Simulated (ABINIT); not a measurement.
# MoW (Cmmm) in ABINIT: notebook

The runs below take MoW through phonons, optical spectrum, with LDA.

All numbers are computed with ABINIT 10.8.3 (patched build); they aren't measurements. Logs are shortened: lines on timing, memory, paths and dates and some standing lists are left out, and cuts for length are marked. The log counts tension as positive stress, the text compression.

## 1. The crystal as given

The structure is orthorhombic, space group Cmmm (No. 65). The conventional cell has a = 3.159 Å, b = 4.469 Å, c = 4.487 Å, α = 90.00°, β = 90.00°, γ = 90.00°. W (site symmetry mmm) has 4 W at 2.74 Å and 4 Mo at 2.74 Å as nearest neighbours. Mo (site symmetry mmm) has 4 Mo at 2.74 Å and 4 W at 2.74 Å as nearest neighbours.

The cell comes from a database or a generator and needn't be the stable form of this composition.

## 2. Phonons, LDA

File run.abi:

```
# Datasets
ndtset 2

# Pseudopotentials
pp_dirpath "./"
pseudos "W.upf, Mo.upf"

# Structure
acell 5.1704742626 5.1704742626 8.478433968
rprim
     0.5772027139    -0.8166008983     0.0000000000
     0.5772027139     0.8166008983     0.0000000000
     0.0000000000     0.0000000000     1.0000000000
ntypat 2
znucl 74 42
natom 2
typat 1 2
chkprim 0
chksymtnons 0
tolsym 1.0e-6
xred
            1/2            1/2            1/2
            0.0            0.0            0.0

# Plane-wave basis
ecut 35.0

# k points
ngkpt 12 12 8
nshiftk 1
shiftk 0.0 0.0 0.0

# Exchange and correlation
ixc 7

# Bands and occupations
nband 22
occopt 3
tsmear 0.00734986

# SCF cycle
nstep 80

# Output
prteig 0
prtebands 0
prtwf 0
prtden 0
prtpot 0

# Dataset 1: ground state
kptopt1 1
tolvrs1 1.0e-15
prtwf1 1
tolwfr1 1.0e-14
nbdbuf1 4
nline1 6

# Dataset 2: response at q = 0 to atomic displacements
rfphon2 1
rfatpol2 1 2
rfdir2 1 1 1
getwfk2 1
kptopt2 2
nqpt2 1
qpt2 0.0 0.0 0.0
tolvrs2 1.0e-8
```

File mrgddb.in:

```
merged_DDB
MoW
2
runo_DS1_DDB
runo_DS2_DDB
```

File anaddb.abi:

```
ddb_filepath "merged_DDB"
output_file "anaddb.abo"
outdata_prefix "ana"
asr 2
chneut 0
dipdip 0
dieflag 0
enunit 0
eivec 1
nph1l 1
qph1l 0.0 0.0 0.0 1.0
```

Potentials or basis: PseudoDojo NC SR LDA v0.4.1 standard.

The run is started by

```console
> mpirun --bind-to none -np 4 abinit run.abi > log 2>&1
> mrgddb < mrgddb.in > mrgddb.log 2>&1
> anaddb anaddb.abi > anaddb.log 2>&1
```

run.abo:

```text
.Version 10.8.3 of ABINIT
 DATASET    1 : space group Cm m m (# 65); Bravais oC (1-face-center ortho.)
================================================================================
 Values of the parameters that define the memory need for DATASET  1.
     intxc =       0    ionmov =       0      iscf =       7    lmnmax =       8
     lnmax =       8     mgfft =      48  mpssoang =       4    mqgrid =    3001
     natom =       2  nloc_mem =       1    nspden =       1   nspinor =       1
    nsppol =       1      nsym =       8    n1xccc =    2501    ntypat =       2
    occopt =       3   xclevel =       1
       mpw =        2136          nfft =       43200          nkpt =         215
================================================================================
================================================================================

 DATASET    2 : space group Cm m m (# 65); Bravais oC (1-face-center ortho.)
================================================================================
 Values of the parameters that define the memory need for DATASET  2 (RF).
     intxc =       0      iscf =       7    lmnmax =       8     lnmax =       8
     mgfft =      48  mpssoang =       4    mqgrid =    3001     natom =       2
  nloc_mem =       1    nspden =       1   nspinor =       1    nsppol =       1
      nsym =       8    n1xccc =    2501    ntypat =       2    occopt =       3
   xclevel =       1
      nfft =       43200          nkpt =         580
================================================================================
================================================================================

--------------------------------------------------------------------------------
------------- Echo of variables that govern the present computation ------------
--------------------------------------------------------------------------------
 -outvars: echo values of preprocessed input variables --------
            acell      5.1704742626E+00  5.1704742626E+00  8.4784339680E+00 Bohr
              amu      1.83850000E+02  9.59400000E+01
          chkprim           0
      chksymtnons           0
             ecut      3.50000000E+01 Hartree
           getwfk1          0
           getwfk2          1
                       outvar_i_n : Printing only first  50 k-points.
              ixc           7
           jdtset        1    2
                       outvar_i_n : Printing only first  50 k-points.
           kptopt1          1
           kptopt2          2
         kptrlatt       12    0    0      0   12    0      0    0    8
          kptrlen      6.20456912E+01
            natom           2
            nband1         22
            nband2         22
           nbdbuf1          4
           nbdbuf2          2
           ndtset           2
            ngfft          30      30      48
             nkpt1        215
             nkpt2        580
            nline1          6
            nline2          4
             nqpt1          0
[... 233 lines left out ...]
 Angles (23,13,12)=  9.00000000E+01  9.00000000E+01  1.09491928E+02 degrees
 setup1 : take into account q-point for computing boxcut.

 getcut: wavevector=  0.0000  0.0000  0.0000  ngfft=  30  30  48
         ecut(hartree)=     35.000   => boxcut(ratio)=   2.12582
--------------------------------------------------------------------------------

 ==>  initialize data related to q vector <==

 The list of irreducible perturbations for this q vector is:
    1)    idir= 1    ipert=   1
    2)    idir= 3    ipert=   1
    3)    idir= 1    ipert=   2
    4)    idir= 3    ipert=   2

================================================================================

 The perturbation idir=   2  ipert=   1 is
 symmetric of a previously calculated perturbation.
 So, its SCF calculation is not needed.

 The perturbation idir=   2  ipert=   2 is
 symmetric of a previously calculated perturbation.
 So, its SCF calculation is not needed.

--------------------------------------------------------------------------------
 Perturbation wavevector (in red.coord.)   0.000000  0.000000  0.000000
 Perturbation : displacement of atom   1   along direction   1
 Found     2 symmetries that leave the perturbation invariant.
 symkpt : the number of k-points, thanks to the symmetries,
 is reduced to   370 .
[... 164 lines left out ...]
 2DEtotal=    0.8973811782E+01 Ha. Also 2DEtotal=    0.244189858503E+03 eV
    (2DErelax=   -5.7139404657E+03 Ha. 2DEnonrelax=    5.7229142775E+03 Ha)
    (  non-var. 2DEtotal :    8.9738087057E+00 Ha)

================================================================================

 ---- first-order wavefunction calculations are completed ----

 ==> Compute Derivative Database <==

  Dynamical matrix, in cartesian coordinates,
   if specified in the inputs, asr has been imposed
     j1       j2             matrix element
  dir pert dir pert     real part    imaginary part

   1    1   1    1         0.0441815495         0.0000000000
   1    1   1    2        -0.0441815495         0.0000000000

   2    1   2    1         0.0665101895         0.0000000000
   2    1   2    2        -0.0665101895         0.0000000000
[... 10 lines left out ...]
   3    2   3    1        -0.1248230882         0.0000000000
   3    2   3    2         0.1248230882         0.0000000000

  Phonon wavevector (reduced coordinates) :  0.00000  0.00000  0.00000
 Phonon energies in Hartree :
   0.000000E+00  0.000000E+00  0.000000E+00  6.200459E-04  7.607608E-04
   1.042202E-03
 Phonon frequencies in cm-1    :
   0.000000E+00  0.000000E+00  0.000000E+00  1.360843E+02  1.669677E+02
   2.287369E+02

== END DATASET(S) ==============================================================
================================================================================

 -outvars: echo values of variables after computation  --------
            acell      5.1704742626E+00  5.1704742626E+00  8.4784339680E+00 Bohr
           etotal1    -1.4629634037E+02
           etotal2     8.9738117822E+00
            fcart1    -0.0000000000E+00 -0.0000000000E+00 -0.0000000000E+00
                      -0.0000000000E+00 -0.0000000000E+00 -0.0000000000E+00
            fcart2     0.0000000000E+00  0.0000000000E+00  0.0000000000E+00
                       0.0000000000E+00  0.0000000000E+00  0.0000000000E+00
            rprim      5.7720271390E-01 -8.1660089830E-01  0.0000000000E+00
                       5.7720271390E-01  8.1660089830E-01  0.0000000000E+00
                       0.0000000000E+00  0.0000000000E+00  1.0000000000E+00
           strten1     3.8188249229E-04  3.8097202204E-04  4.1892501076E-04
                       0.0000000000E+00  0.0000000000E+00  0.0000000000E+00
           strten2     0.0000000000E+00  0.0000000000E+00  0.0000000000E+00
                       0.0000000000E+00  0.0000000000E+00  0.0000000000E+00
           xangst      1.5792826990E+00  0.0000000000E+00  2.2432970185E+00
                       0.0000000000E+00  0.0000000000E+00  0.0000000000E+00
             xred      5.0000000000E-01  5.0000000000E-01  5.0000000000E-01
                       0.0000000000E+00  0.0000000000E+00  0.0000000000E+00
 Calculation completed.
```

Wall time 5.6 min (4 MPI ranks of Intel Xeon 6975P-C (Granite Rapids), shared host); peak memory 1.1 GiB.

Results:

* Free energy: -3980.9262 eV
* Pressure: -11.6 GPa
* Band gap on the k mesh: none (metal or under the smearing width)
* Highest phonon frequency at Γ: 229 cm⁻¹

Phonon frequencies in cm⁻¹ (negative: imaginary):
| q point | frequencies |
| --- | --- |
| (0.000, 0.000, 0.000) | 0 0 0 136 167 229 |

Caveat: the cell is more than 3 GPa from zero pressure, which shifts response properties. Spin-orbit coupling is left out, which matters for the levels of W.

## 3. Optical spectrum, LDA (cell relaxed at zero pressure by an earlier run)

File run.abi:

```
ndtset 3

pp_dirpath "./"
pseudos "W.upf, Mo.upf"

acell 3*1.0
rprim
     2.9686033670    -4.1880874957     0.0000000000
     2.9686033670     4.1880874957     0.0000000000
     0.0000000000     0.0000000000     8.2705584629
ntypat 2
znucl 74 42
natom 2
typat 1 2
chkprim 0
chksymtnons 0
tolsym 1.0e-6
xred
            1/2            1/2            1/2
            0.0            0.0            0.0

ecut 1088.455450 eV
ecutsm 0.5

ngkpt 16 16 10
nshiftk 1
shiftk 0.0 0.0 0.0
istwfk *1

ixc 7

occopt 3
tsmear 0.2 eV

nstep 80

iomode 3
prteig 0
prtebands 0

nband1 18
tolvrs1 1.0e-12
prtden1 1
prtwf1 0
kptopt1 1

iscf2 -3
getden2 1
nband2 30
nbdbuf2 4
tolwfr2 1.0e-12
nstep2 120
prtden2 0
kptopt2 1

optdriver3 8
wfk_task3 "wfk_optics_fullbz"
getwfk3 2
nband3 26
kptopt3 1
prtevk3 1
inclvkb3 2
```

File optic.abi:

```
&FILES
 ddkfile_1 = 'runo_DS3_1_EVK.nc',
 ddkfile_2 = 'runo_DS3_2_EVK.nc',
 ddkfile_3 = 'runo_DS3_3_EVK.nc',
 wfkfile = 'runo_DS3_WFK.nc'
/
&PARAMETERS
 broadening = 0.005512,
 domega = 0.002,
 maxomega = 0.8,
 scissor = 0.000000,
 tolerance = 0.002
/
&COMPUTATIONS
 num_lin_comp = 3,
 lin_comp = 11,22,33,
 num_nonlin_comp = 0
/
```

Potentials or basis: PseudoDojo NC SR LDA v0.4.1 standard.

The run is started by

```console
> mpirun --bind-to none -np 4 abinit run.abi > log 2>&1
> optic optic.abi > optic.log 2>&1
```

run.abo:

```text
.Version 10.8.3 of ABINIT
 DATASET    1 : space group Cm m m (# 65); Bravais oC (1-face-center ortho.)
================================================================================
 Values of the parameters that define the memory need for DATASET  1.
     intxc =       0    ionmov =       0      iscf =       7    lmnmax =       8
     lnmax =       8     mgfft =      48  mpssoang =       4    mqgrid =    3001
     natom =       2  nloc_mem =       1    nspden =       1   nspinor =       1
    nsppol =       1      nsym =       8    n1xccc =    2501    ntypat =       2
    occopt =       3   xclevel =       1
       mpw =        2510          nfft =       43200          nkpt =         438
================================================================================
================================================================================
[... 13 lines left out ...]
 DATASET    3 : space group Cm m m (# 65); Bravais oC (1-face-center ortho.)
================================================================================
 Values of the parameters that define the memory need for DATASET  3.
     intxc =       0    ionmov =       0      iscf =       7    lmnmax =       8
[... 437 lines left out ...]

 -outvars: echo values of variables after computation  --------
            acell      1.0000000000E+00  1.0000000000E+00  1.0000000000E+00 Bohr
           etotal1    -1.4629803295E+02
           etotal2    -1.4629803295E+02
           etotal3     0.0000000000E+00
            fcart1    -0.0000000000E+00 -0.0000000000E+00 -0.0000000000E+00
                      -0.0000000000E+00 -0.0000000000E+00 -0.0000000000E+00
            fcart3     0.0000000000E+00  0.0000000000E+00  0.0000000000E+00
                       0.0000000000E+00  0.0000000000E+00  0.0000000000E+00
            rprim      2.9686033670E+00 -4.1880874957E+00  0.0000000000E+00
                       2.9686033670E+00  4.1880874957E+00  0.0000000000E+00
                       0.0000000000E+00  0.0000000000E+00  8.2705584629E+00
           strten1     6.8103151596E-05  1.6305261387E-05 -8.6578496335E-05
                       0.0000000000E+00  0.0000000000E+00  0.0000000000E+00
           strten3     0.0000000000E+00  0.0000000000E+00  0.0000000000E+00
                       0.0000000000E+00  0.0000000000E+00  0.0000000000E+00
           xangst      1.5709172490E+00  0.0000000000E+00  2.1882955285E+00
                       0.0000000000E+00  0.0000000000E+00  0.0000000000E+00
             xred      5.0000000000E-01  5.0000000000E-01  5.0000000000E-01
                       0.0000000000E+00  0.0000000000E+00  0.0000000000E+00
 Calculation completed.
```

Wall time 4.8 min (4 MPI ranks of AMD EPYC 9R45 (Zen 5), shared host); peak memory 4.9 GiB.

Results:

- Free energy: -3980.9723 eV
- Pressure: 0.0 GPa
- Band gap on the k mesh: none (metal or under the smearing width)

Stress tensor (GPa, compression positive):
```
-2.00  0.00  0.00
 0.00 -0.48  0.00
 0.00  0.00  2.55
```

Dielectric function (mean over the directions given):
```tsv
energy (eV)	real part	imaginary part
0.33	40.95	28.48
0.76	33.88	19.85
1.31	26.79	21.13
1.74	25.53	24.12
2.29	16.98	26.82
2.83	9.83	25.49
3.27	4.77	22.99
3.81	6.14	19.47
4.25	4.57	22.88
4.79	-0.73	23.77
5.33	-9.76	18.24
5.77	-9.51	12.65
6.31	-8.03	8.42
6.75	-7.22	6.14
7.29	-5.25	4.67
7.84	-4.02	3.36
8.27	-2.97	3.37
8.82	-2.79	2.93
9.36	-2.12	2.09
9.80	-1.28	1.62
10.34	-0.09	1.69
10.78	1.01	2.75
11.32	-0.16	3.62
11.86	-0.84	3.01
12.30	-0.63	2.71
12.84	-0.19	2.50
13.28	-0.48	2.59
13.82	-0.45	2.33
14.37	-0.32	1.89
14.80	0.00	1.92
15.35	0.42	2.00
15.89	0.46	2.33
16.33	0.56	2.70
16.87	-0.25	3.35
17.31	-0.67	3.01
17.85	-1.04	2.48
18.39	-1.15	2.13
18.83	-1.20	2.01
19.38	-1.47	1.36
19.92	-1.08	0.98
```

Caveat: the intraband (Drude) term is left out; spectra need much finer meshes, so this one isn't converged; independent-particle spectra lack excitons. Spin-orbit coupling is left out, which matters for the levels of W.
